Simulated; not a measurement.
**SiO₂: the gap under strain, fitted and tested**

Plane-wave DFT, LDA, scalar-relativistic PAW potentials, cutoff 420 eV, no spin-orbit coupling; no spin polarisation. SiO₂ in space group I-42d, a structure that wasn't matched to a measured phase. Uniaxial strain along c; a, b and atoms relaxed (conventional cell); Kohn–Sham gaps sought over the whole zone.

| strain (%) | space group | gap (eV) |
| --- | --- | --- |
| -4.5 | I-42d | 5.836 |
| -3.0 | I-42d | ? |
| -1.5 | I-42d | 5.793 |
| +0.0 | I-42d | 5.759 |
| +1.5 | I-42d | 5.725 |
| +3.0 | I-42d | 5.680 |
| +4.5 | I-42d | 5.631 |

Question: Fit the given gaps and predict the missing one.

Answer: Next to zero the slopes are -23 meV per % on the compressed side and -23 on the stretched side. No break shows at zero, so all given rows go into a parabola: E_g = 5.761 -0.0228 ε -0.00135 ε² eV (ε in %; scatter 1 meV). At -3.0 % this gives 5.817 eV; the run gave 5.818 eV, 1 meV away. The fit holds.

Cost: about 27 core-minutes for the runs cited, on Intel Xeon Processor @ 2.50GHz (Skylake/Cascade Lake) (shared hosts).

This form isn't the usual stable structure of the compound.